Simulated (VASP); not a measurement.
# MgSi (P4/mmm) in VASP: a series of runs

The runs below take MgSi through equation of state, with PBE, PBEsol.

Program: VASP 6.6.1. These are calculated values, not measurements. Logs are shortened: lines on timing, memory, paths and dates and some standing lists are left out, and cuts for length are marked.

## Step 1: The structure

The structure is tetragonal, space group P4/mmm (No. 123). Conventional cell: a = 2.908 Å, b = 2.908 Å, c = 4.103 Å, α = 90.00°, β = 90.00°, γ = 90.00°. Si (site symmetry 4/mmm) has 8 Mg at 2.90 Å and 4 Si at 2.91 Å as nearest neighbours. Mg (site symmetry 4/mmm) has 8 Si at 2.90 Å and 4 Mg at 2.91 Å as nearest neighbours.

The cell comes from a database or a generator and needn't be the stable form of this composition.

## Step 2: Equation of state, PBE, 16.31 Å³/atom (volume scaled by 0.94)

INCAR

```
PREC = Accurate
ENCUT = 520
EDIFF = 1E-7
ISMEAR = -1
SIGMA = 0.05
LREAL = False
LASPH = True
NELM = 100
ALGO = Normal
ISIF = 2
LWAVE = False
LCHARG = False
GGA = PE
NBANDS = 10
```

KPOINTS

```
Automatic mesh
0
Gamma
  9 9 7
```

POSCAR

```
MgSi
1.0
    2.8490223611      0.0000000000      0.0000000000
    0.0000000000      2.8490223611      0.0000000000
    0.0000000000      0.0000000000      4.0196600873
Si Mg
1 1
Direct
    0.5000000000      0.5000000000      0.5000000000
    0.0000000000      0.0000000000      0.0000000000
```

Potentials or basis: VASP PAW PBE potentials, release 64 (Si, Mg).

Started as:

```sh
$ cat potpaw_PBE.64/Si/POTCAR potpaw_PBE.64/Mg/POTCAR > POTCAR
$ mpirun -np 1 vasp_std > vasp.out
```

OUTCAR:

```text
PREC = Accurate
   ENCUT = 520
   EDIFF = 1E-7
   ISMEAR = -1
   LREAL = False
   LASPH = True
   NELM = 100
   ISIF = 2
   GGA = PE

 Found     60 irreducible k-points:

 Following reciprocal coordinates:
            Coordinates               Weight
  0.000000  0.000000  0.000000      1.000000
  0.111111  0.000000  0.000000      4.000000
  0.222222  0.000000  0.000000      4.000000
  0.333333  0.000000  0.000000      4.000000
  0.444444  0.000000  0.000000      4.000000
  0.111111  0.111111  0.000000      4.000000
   k-points           NKPTS =     60   k-points in BZ     NKDIM =     60   number of bands    NBANDS=     10
   number of dos      NEDOS =    301   number of ions     NIONS =      2
   total plane-waves  NPLWV =  17280
   dimension x,y,z NGX =    24 NGY =   24 NGZ =   30
   dimension x,y,z NGXF=    48 NGYF=   48 NGZF=   60
   ions per type =               1   1
   NGX,Y,Z   is equivalent  to a cutoff of  14.00, 14.00, 12.41 a.u.
   NGXF,Y,Z  is equivalent  to a cutoff of  28.01, 28.01, 24.81 a.u.
 SYSTEM =  unknown system
   PREC   = accura    normal or accurate (medium, high low for compatibility)
   ISTART =      0    job   : 0-new  1-cont  2-samecut
   ICHARG =      2    charge: 1-file 2-atom 10-const
   ISPIN  =      1    spin polarized calculation?
   LNONCOLLINEAR =      F non collinear calculations
   LSORBIT =      F    spin-orbit coupling
   LASPH  =      T    aspherical Exc in radial PAW
   ENCUT  =  520.0 eV  38.22 Ry    6.18 a.u.   5.30  5.30  7.47*2*pi/ulx,y,z
   NELM   =    100;   NELMIN=  2; NELMDL= -5     # of ELM steps
   EDIFF  = 0.1E-06   stopping-criterion for ELM
   LREAL  =      F    real-space projection
   EDIFFG = 0.1E-05   stopping-criterion for IOM
   NSW    =      0    number of steps for IOM
   IBRION =     -1    ionic relax: 0-MD 1-quasi-New 2-CG
   NFREE  =      0    steps in history (QN), initial steepest desc. (CG)
   ISIF   =      2    stress and relaxation
   ISYM   =      2    0-nonsym 1-usesym 2-fastsym
   POTIM  = 0.5000    time-step for ionic-motion
   TEBEG  =    0.0;   TEEND  =   0.0 temperature during run
   PSTRESS=    0.0 pullay stress
   NELECT =       6.0000    total number of electrons
   NUPDOWN=      -1.0000    fix difference up-down
   EMIN   =  10.00;   EMAX   =-10.00  energy-range for DOS
   EFERMI =   0.00;   METHOD = LEGACY
   ISMEAR =    -1;   SIGMA  =   0.05  broadening in eV -4-tet -1-fermi 0-gaus
   EFERMI_NEDOS =   21; number of points for ismear=-14 and -15
   IALGO  =     38    algorithm
   IMIX   =      4    mixing-type and parameters
     AMIX     =   0.40;   BMIX     =  1.00
     AMIX_MAG =   1.60;   BMIX_MAG =  1.00
  volume/ion in A,a.u.               =      16.31       110.09
  Fermi-wavevector in a.u.,A,eV,Ry     =   0.930961  1.759262 11.792016  0.866689
  Thomas-Fermi vector in A             =   2.057404
   LORBIT       =      0    0 simple, 1 ext, 2 COOP (PROOUT), +10 PAW based schemes
   GGA     = PE    functional components
   LHFCALC =     F    Hartree Fock is set to
   AEXX    =    0.0000 exact exchange contribution
   IVDW    =     0    specifies the selected vdW correction
   LEPSILON=     F    determine dielectric tensor
   LRPA    =     F    only Hartree local field effects (RPA)
 non-spin polarized calculation
  energy-cutoff  :      520.00
  volume of cell :       32.63
 maximum number of plane-waves:       896
 NGX is ok and might be reduce to    24
   NGX = 11   NGY = 11   NGZ = 15

 number of electron       6.0000000 magnetization

 Free energy of the ion-electron system (eV)
  ---------------------------------------------------
  ext. energy  EPLUGINS =         0.00000000
  ---------------------------------------------------
  free energy    TOTEN  =        -6.67849810 eV

  energy without entropy =       -6.67151387  energy(sigma->0) =       -6.67500599

 E-fermi :   6.6020     XC(G=0): -10.1337

 val. band max:        6.5559485054   @ k =   0.2222   0.0000   0.4286
 cond. band min:       6.6078446122   @ k =   0.4444   0.4444   0.2857
 fundamental gap:      0.0518961068
 Fermi energy:         6.6019580539

 k-point     1 :       0.0000    0.0000    0.0000
  band No.  band energies     occupation
      1      -4.9511      2.00000
      2       3.7298      2.00000
      3       5.7345      2.00000
      4      11.3474      0.00000
      5      11.3474      0.00000
      6      12.1391      0.00000
      7      15.6044      0.00000
      8      19.5083      0.00000
      9      19.5083      0.00000
     10      19.9878      0.00000

 k-point     2 :       0.1111    0.0000    0.0000
  band No.  band energies     occupation
      1      -4.7333      2.00000
      2       3.9200      2.00000
      3       5.9487      2.00000
      4       8.7338      0.00000
      5      11.5188      0.00000
      6      13.6300      0.00000
      7      17.0585      0.00000
      8      17.1544      0.00000
      9      18.6363      0.00000
     10      19.7151      0.00000

 k-point     3 :       0.2222    0.0000    0.0000
  band No.  band energies     occupation
      1      -4.0859      2.00000
      2       4.4818      2.00000
      3       5.6984      2.00000
      4       6.6802      0.34574
      5      12.0193      0.00000
      6      14.2429      0.00000
      7      14.5507      0.00000
      8      15.8860      0.00000
      9      20.3257      0.00000
     10      20.8866      0.00000

 k-point     4 :       0.3333    0.0000    0.0000
  band No.  band energies     occupation
      1      -3.0361      2.00000
      2       3.0984      2.00000
      3       5.3699      2.00000
      4       7.6947      0.00000
      5      11.7295      0.00000
      6      12.7830      0.00000
      7      13.5012      0.00000
      8      15.7058      0.00000
      9      19.3332      0.00000
     10      21.3059      0.00000

 k-point     5 :       0.4444    0.0000    0.0000
  band No.  band energies     occupation
      1      -1.7413      2.00000
      2       1.0013      2.00000
      3       6.3446      1.98843
      4       8.9988      0.00000
      5       9.9333      0.00000
      6      11.5319      0.00000
      7      13.5415      0.00000
      8      16.9392      0.00000
      9      17.8337      0.00000
     10      19.6018      0.00000

 k-point     6 :       0.1111    0.1111    0.0000
  band No.  band energies     occupation
      1      -4.5159      2.00000
      2       4.1105      2.00000
      3       6.1621      1.99970
      4       8.4695      0.00000
      5       9.5984      0.00000
      6      15.6221      0.00000
      7      17.2399      0.00000
      8      17.4799      0.00000
      9      17.8169      0.00000
     10      18.0842      0.00000

 [... further k-points ...]
[... 5 lines left out ...]
  --------------------------------------------------------------------------------------
  -------------------------------------------------------------------------------------
  Total        1.2980583      1.2980583      0.0184764      0.0000000      0.0000000      0.0000000
  in kB       63.7417133     63.7417133      0.9072931      0.0000000      0.0000000      0.0000000
  external PRESSURE =      42.7969065 kB  Pullay stress =       0.0000000 kB

 VOLUME and BASIS-vectors are now :
 -----------------------------------------------------------------------------
  energy-cutoff  :      520.00
  volume of cell :       32.63
      direct lattice vectors                 reciprocal lattice vectors
     2.849022361  0.000000000  0.000000000     0.350997596  0.000000000  0.000000000
     0.000000000  2.849022361  0.000000000     0.000000000  0.350997596  0.000000000
     0.000000000  0.000000000  4.019660087     0.000000000  0.000000000  0.248777254

 POSITION                                       TOTAL-FORCE (eV/Angst)
 -----------------------------------------------------------------------------------
      1.42451      1.42451      2.00983         0.000000      0.000000      0.000000
      0.00000      0.00000      0.00000         0.000000      0.000000      0.000000
 -----------------------------------------------------------------------------------
    total drift:                               -0.000000     -0.000000     -0.000000

  FREE ENERGIE OF THE ION-ELECTRON SYSTEM (eV)
  ---------------------------------------------------
  free  energy   TOTEN  =        -6.6784981030 eV

  energy  without entropy=       -6.6715138708  energy(sigma->0) =       -6.67500599
```

Wall time 12 s (1 thread of Intel Xeon Platinum 8488C (Sapphire Rapids), shared host); peak memory 0.16 GiB.

Results:

| Quantity | Value |
| --- | --- |
| Free energy | -6.6785 eV |
| Pressure | 4.3 GPa |
| Band gap on the k mesh | none (metal or under the smearing width) |

## Step 3: Equation of state, PBE, 16.66 Å³/atom (volume scaled by 0.96)

INCAR

```
SYSTEM = MgSi
  ALGO = Normal
  EDIFF = 1E-7
  ENCUT = 520
  GGA = PE
  ISIF = 2
  ISMEAR = -1
  LASPH = .TRUE.
  LCHARG = .FALSE.
  LREAL = .FALSE.
  LWAVE = .FALSE.
  NBANDS = 10
  NELM = 100
  PREC = Accurate
  SIGMA = 0.05
```

KPOINTS

```
k-points
0
G
  9 9 7
  0 0 0
```

POSCAR

```
MgSi
1.0
    2.8690865599      0.0000000000      0.0000000000
    0.0000000000      2.8690865599      0.0000000000
    0.0000000000      0.0000000000      4.0479684854
Si Mg
1 1
Direct
    0.5000000000      0.5000000000      0.5000000000
    0.0000000000      0.0000000000      0.0000000000
```

Potentials or basis: VASP PAW PBE potentials, release 64 (Si, Mg).

Started as:

```sh
$ cat potpaw_PBE.64/Si/POTCAR potpaw_PBE.64/Mg/POTCAR > POTCAR
$ mpirun -np 1 vasp_std > vasp.out
```

It took 13 s on 1 thread of Intel Xeon Platinum 8488C (Sapphire Rapids), shared host; peak memory 0.15 GiB.

The run converged. Its results:

```
Free energy            : -6.6935 eV
Pressure               : 2.7 GPa
Band gap on the k mesh : none (metal or under the smearing width)
```

[end of part 1 of 2]
